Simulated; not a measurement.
The system is ZnPt.

```
Pt Zn
1.0
     2.86400    0.00000    0.00000
     0.00000    2.86400    0.00000
     0.00000    0.00000    3.51000
Pt Zn
1 1
Direct
  0.00000 0.00000 0.00000
  0.50000 0.50000 0.50000
```

- Program: an electronic-structure code
- Task: relaxation of cell and atoms
- Functional: PBEsol
- Potentials or basis: built-in PAW
- Cutoff: 420 eV (not typed: the program's choice for these potentials)
- k mesh: 9 × 9 × 8
- Occupations: fermi-dirac, width 0.05 eV
- Spin: no spin polarisation

At the start: volume 14.40 Å³/atom.

Task: How do energy, volume and symmetry change on relaxing?

Result: It ends after 6 steps and the volume is 13.95 Å³/atom (-3.1 %); space group P4/mmm (No. 123, to 0.05 Å).

The path:
| step | energy change (eV) | largest force (eV/Å) | volume (Å³) |
| --- | --- | --- | --- |
| 1 | 0.0000 | 0.0000 | 28.79 |
| 2 | -0.0122 | 0.0000 | 27.44 |
| 3 | -0.0175 | 0.0000 | 27.94 |
| 4 | -0.0176 | 0.0000 | 27.91 |
| 5 | -0.0176 | 0.0000 | 27.90 |
| 6 | -0.0170 | 0.0000 | 27.90 |

Final structure:
```
Pt Zn
1.0
     2.84411    0.00000    0.00000
     0.00000    2.84411    0.00000
     0.00000    0.00000    3.44970
Pt Zn
1 1
Direct
  0.00000 0.00000 0.00000
  0.50000 0.50000 0.50000
```

Caveat: the plane-wave basis is chosen anew once the cell has moved, so the energies of steps on either side of that aren't comparable; the PAW data sets come from PBE, with cores solved anew for the run's functional, which leaves a small shift of forces and pressure.

Timing: the PBEsol cell relaxation behind this (2 atoms in its input) took 5.5 s of wall time on 2 threads of Intel Xeon Platinum 8488C (Sapphire Rapids), with a peak memory of 0.42 GiB. Launch command: `dft run input.yaml --threads 2 --pin off --max-ram 5632MiB --backend cpu --events-out ev --progress --plain --runs-dir out`. The host was shared, so the time is rough. The program was a development build.
